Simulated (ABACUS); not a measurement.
# BAs (F-43m) in ABACUS: a series of runs

The runs below take BAs through single point, with PBE.

Program: ABACUS 3.10.1. These are calculated values, not measurements. Logs are shortened: lines on timing, memory, paths and dates and some standing lists are left out, and cuts for length are marked.

**1. The structure**

The structure is cubic, space group F-43m (No. 216). Conventional cell: a = 4.777 Å, b = 4.777 Å, c = 4.777 Å, α = 90.00°, β = 90.00°, γ = 90.00°. As (site symmetry -43m) has 4 B at 2.07 Å as nearest neighbours. B (site symmetry -43m) has 4 As at 2.07 Å as nearest neighbours.

**2. Single point, PBE**

INPUT

```
INPUT_PARAMETERS
suffix              BAs
calculation         scf
basis_type          lcao
pseudo_dir          ./
orbital_dir         ./
symmetry            1
dft_functional      pbe
ecutwfc             100
pseudo_rcut         10
nspin               1
nbands              13
ks_solver           genelpa
smearing_method     fd
smearing_sigma      0.00367493
scf_thr             1e-07
scf_nmax            100
mixing_type         broyden
mixing_beta         0.7
cal_force           1
cal_stress          1
out_mul             1
```

STRU

```
ATOMIC_SPECIES
As 74.9216 As.upf
B 10.8100 B.upf

NUMERICAL_ORBITAL
As_confined-atom_7au_2s2p2d.orb
B_confined-atom_7au_2s2p1d.orb

LATTICE_CONSTANT
1.8897261246

LATTICE_VECTORS
0.0000000000 2.3885000000 2.3885000000
2.3885000000 0.0000000000 2.3885000000
2.3885000000 2.3885000000 0.0000000000

ATOMIC_POSITIONS
Direct

As
0.0
1
0.7500000000 0.7500000000 0.7500000000 1 1 1

B
0.0
1
0.0000000000 0.0000000000 0.0000000000 1 1 1
```

KPT

```
K_POINTS
0
Gamma
10 10 10 0 0 0
```

Potentials or basis: PseudoDojo NC SR 0.4.1 PBE standard, DZP LCAO (the cutoffs set its grid).

Run with:

```sh
$ OMP_NUM_THREADS=1 mpirun -np 4 abacus > log
```

running log:

```text
ABACUS v3.10.1

               Atomic-orbital Based Ab-initio Computation at UStc

 ------------------------------------------------------------------------------------

 READING GENERAL INFORMATION
                           global_out_dir = OUT.BAs/
                           global_in_card = INPUT
                               pseudo_dir = ./
                              orbital_dir = ./
                                    DSIZE = 4
                                    GSIZE = 1

 READING UNITCELL INFORMATION
                                    ntype = 2
                  lattice constant (Bohr) = 1.88973
              lattice constant (Angstrom) = 1

 READING ATOM TYPE 1
                               atom label = As
                      L=0, number of zeta = 2
                      L=1, number of zeta = 2
                      L=2, number of zeta = 2
             number of atom for this type = 1

 READING ATOM TYPE 2
                               atom label = B
                      L=0, number of zeta = 2
                      L=1, number of zeta = 2
                      L=2, number of zeta = 1
             number of atom for this type = 1

                        TOTAL ATOM NUMBER = 2
DIRECT COORDINATES
    atom                   x                   y                   z     mag                  vx                  vy                  vz
taud_As1            0.7500000000        0.7500000000        0.7500000000  0.0000        0.0000000000        0.0000000000        0.0000000000
taud_B1            0.0000000000        0.0000000000        0.0000000000  0.0000        0.0000000000        0.0000000000        0.0000000000

                          Volume (Bohr^3) = 183.909
                             Volume (A^3) = 27.2524

 Lattice vectors: (Cartesian coordinate: in unit of a_0)
                   +0             +2.3885             +2.3885
              +2.3885                  +0             +2.3885
              +2.3885             +2.3885                  +0
 Reciprocal vectors: (Cartesian coordinate: in unit of 2 pi/a_0)
            -0.209336           +0.209336           +0.209336
            +0.209336           -0.209336           +0.209336
            +0.209336           +0.209336           -0.209336
 The esolver type has been set to : ksdft_lcao

                PAO radial cut off (Bohr) = 10

 Read in pseudopotential file is As.upf
                     pseudopotential type = NC
          exchange-correlation functional = PBE
                 nonlocal core correction = 1
                        valence electrons = 15
                                     lmax = 2
[... 217 lines left out ...]
                                BoxNumber = [ 9, 9, 9 ]

 SETUP EXTENDED REAL SPACE GRID FOR GRID INTEGRATION
                          real space grid = [ 45, 45, 45 ]
                 big cell numbers in grid = [ 15, 15, 15 ]
             meshcell numbers in big cell = [ 3, 3, 3 ]
                        extended fft grid = [ 21, 21, 21 ]
                dimension of extened grid = [ 58, 58, 58 ]
                            UnitCellTotal = 125
              Atom number in sub-FFT-grid = 2
    Local orbitals number in sub-FFT-grid = 31
                                ParaV.nnr = 18838
                                 init_chg = atomic

 LCAO ALGORITHM --------------- ION=   1  ELEC=   1--------------------------------

 Density error is 0.0786532447075
----------------------------------------------------------
     Energy           Rydberg                 eV
----------------------------------------------------------
 E_KohnSham     -217.9687704646      -2965.6172643731
 E_Harris       -218.9628195055      -2979.1419954205
 E_Fermi        0.8320512983         11.3206386847
----------------------------------------------------------
[... 69 lines left out ...]
 Density error is 6.76931601033e-08
----------------------------------------------------------
     Energy           Rydberg                 eV
----------------------------------------------------------
 E_KohnSham     -218.0024239625      -2966.0751437013
 E_KS(sigma->0) -218.0024239608      -2966.0751436780
 E_Harris       -218.0024234427      -2966.0751366297
 E_band         -15.2925215166       -208.0654294131
 E_one_elec     -102.0517686313      -1388.4855443636
 E_Hartree      60.9019776507        828.6139155184
 E_xc           -50.0105102245       -680.4278989403
 E_Ewald        -126.8421227539      -1725.7756158692
 E_entropy(-TS) -0.0000000034        -0.0000000467
 E_descf        0.0000000000         0.0000000000
 E_exx          0.0000000000         0.0000000000
 E_Fermi        0.8768137048         11.9296624692
----------------------------------------------------------

 charge density convergence is achieved
 final etot is -2966.0751437 eV
 EFERMI = 11.929662469 eV

 STATE ENERGY(eV) AND OCCUPATIONS    NSPIN == 1
 1/47 kpoint (Cartesian) = 0.0000 0.0000 0.0000 (774 pws)
       1       -24.6280     0.00200000
       2       -24.6280     0.00200000
       3       -24.6280     0.00200000
       4       -24.6008     0.00200000
       5       -24.6008     0.00200000
       6       -4.00935     0.00200000
       7        11.3250     0.00199999
       8        11.3250     0.00199999
       9        11.3250     0.00199999
      10        14.6447    5.22574e-27
      11        14.6447    5.22574e-27
      12        14.6447    5.22574e-27
      13        16.4026    2.81615e-42
[... 61 lines left out ...]
 6/47 kpoint (Cartesian) = 0.10467 0.10467 0.10467 (777 pws)
       1       -24.6246     0.00800000
       2       -24.6217     0.00800000
       3       -24.6217     0.00800000
       4       -24.5987     0.00800000
       5       -24.5987     0.00800000
       6       -1.21245     0.00800000
       7        2.55319     0.00800000
       8        9.50840     0.00800000
       9        9.50840     0.00800000
      10        14.0873    1.45135e-21
      11        16.1596    1.45378e-39
      12        16.1596    1.45378e-39
      13        21.3374    1.54386e-84

[... levels at 41 further k points ...]

 correction force for each atom along direction 1 is 0.0310132
 correction force for each atom along direction 2 is 0.00876252
 correction force for each atom along direction 3 is 0.0173714
------------------------------------------------------------------------------------------
 TOTAL-FORCE (eV/Angstrom)
------------------------------------------------------------------------------------------
                       As1         0.0000000000         0.0000000000         0.0000000000
                        B1         0.0000000000         0.0000000000         0.0000000000
------------------------------------------------------------------------------------------

----------------------------------------------------------------
 TOTAL-STRESS (KBAR)
----------------------------------------------------------------
        55.5247836826         0.0000000000        -0.0000000000
        -0.0000000000        55.5247836826         0.0000000000
        -0.0000000000         0.0000000000        55.5247836826
----------------------------------------------------------------
 TOTAL-PRESSURE: 55.524784 KBAR

 --------------------------------------------
 !FINAL_ETOT_IS -2966.0751437013341274 eV
 --------------------------------------------
```

stdout:

```text
ABACUS v3.10.1

               Atomic-orbital Based Ab-initio Computation at UStc

%%%%%%%%%%%%%%%%%%%%%%%%%%%%%%%%%%%%%%%%%%%%%%%%%%%%%%%%%%%%%%%%%%%%%%%%%%%%%%%%%%%%%%%%%%%%%%%%%%%%%%%%%
 Warning: the number of valence electrons in pseudopotential > 5 for As: [Ar] 3d10 4s2 4p3
[... 34 lines left out ...]
 TOTAL-STRESS (KBAR)
----------------------------------------------------------------
        55.5247836826         0.0000000000        -0.0000000000
        -0.0000000000        55.5247836826         0.0000000000
        -0.0000000000         0.0000000000        55.5247836826
----------------------------------------------------------------
 TOTAL-PRESSURE: 55.524784 KBAR
```

mulliken.txt:

```text
 0
CALCULATE THE MULLIkEN ANALYSIS FOR EACH ATOM
 Total charge:	18
Decomposed Mulliken populations
[... 44 lines left out ...]
px                                     1             -0.0176
py                                     1              0.0167
SUM OVER M                                           -0.0604
SUM OVER M+Zeta                                       1.6458

dz^2                                   0              0.0431
dxz                                    0              0.0427
dyz                                    0              0.0478
dx^2-y^2                               0              0.0251
dxy                                    0              0.0583
SUM OVER M                                            0.2170
SUM OVER M+Zeta                                       0.2170

SUM OVER M+Zeta+L                                     3.2158

Total Charge on atom:                  B              3.2158
```

Run time: 3.5 s. Hardware: 4 MPI ranks of INTEL XEON PLATINUM 8581C at 2.10GHz (Emerald Rapids), shared host; peak memory 0.36 GiB.

Results:

- Free energy: -2966.0751 eV
- Pressure: 5.6 GPa
- Band gap on the k mesh: 1.24 eV, indirect (least direct gap 3.32 eV)
- Mulliken charges: As +0.22; B -0.22 e

Levels at points of the mesh, in eV from the valence-band top:
```
           k point  band 7  band 8  band 9  band 10  band 11  band 12
(0.00, 0.00, 0.00)    0.00    0.00    0.00     3.32     3.32     3.32
(0.50, 0.50, 0.50)   -8.77   -1.82   -1.82     2.76     4.83     4.83
(0.50, 0.50, 0.00)   -8.49   -4.07   -4.07     1.50     1.52    11.51
```

Caveat: the atomic orbitals were generated for these runs and aren't a published set; Mulliken charges move with the basis; the basis of atomic orbitals isn't converged, which shifts pressures, moduli and gaps. A hybrid or GW would open this gap; PBE tends to underestimate it.

**3. Single point, PBE (atoms moved at random, drawn with an rms of 0.05 Å)**

INPUT is that of step 2.

STRU: that of step 2 with these lines changed.

```diff
@@ -22,3 +22,3 @@
 1
-0.7500000000 0.7500000000 0.7500000000 1 1 1
+0.7496230000 0.7495860000 0.7316970000 1 1 1
 
@@ -27,2 +27,2 @@
 1
-0.0000000000 0.0000000000 0.0000000000 1 1 1
+0.0033120000 -0.0222670000 -0.0148580000 1 1 1
```

KPT is that of step 2.

Potentials or basis: PseudoDojo NC SR 0.4.1 PBE standard, DZP LCAO (the cutoffs set its grid).

Run with:

```sh
$ OMP_NUM_THREADS=1 mpirun -np 4 abacus > log
```

Wall time 7.1 s (4 MPI ranks of INTEL XEON PLATINUM 8581C at 2.10GHz (Emerald Rapids), shared host); peak memory 0.44 GiB.

The run converged. Its results:

```
Free energy            : -2966.0400 eV
Pressure               : 5.8 GPa
Largest force          : 1.074 eV/Å
Band gap on the k mesh : 0.70 eV, indirect (least direct gap 2.43 eV)
Mulliken charges       : As +0.22; B -0.22 e
```

Forces in eV/Å, atoms in the order of the input:
```
As  -0.750  0.209 -0.740
B    0.750 -0.209  0.740
```

Stress tensor (GPa, compression positive):
```
 5.76  2.16 -0.58
 2.16  5.92  2.19
-0.58  2.19  5.76
```

Caveat: the atomic orbitals were generated for these runs and aren't a published set; Mulliken charges move with the basis; the basis of atomic orbitals isn't converged, which shifts pressures, moduli and gaps.
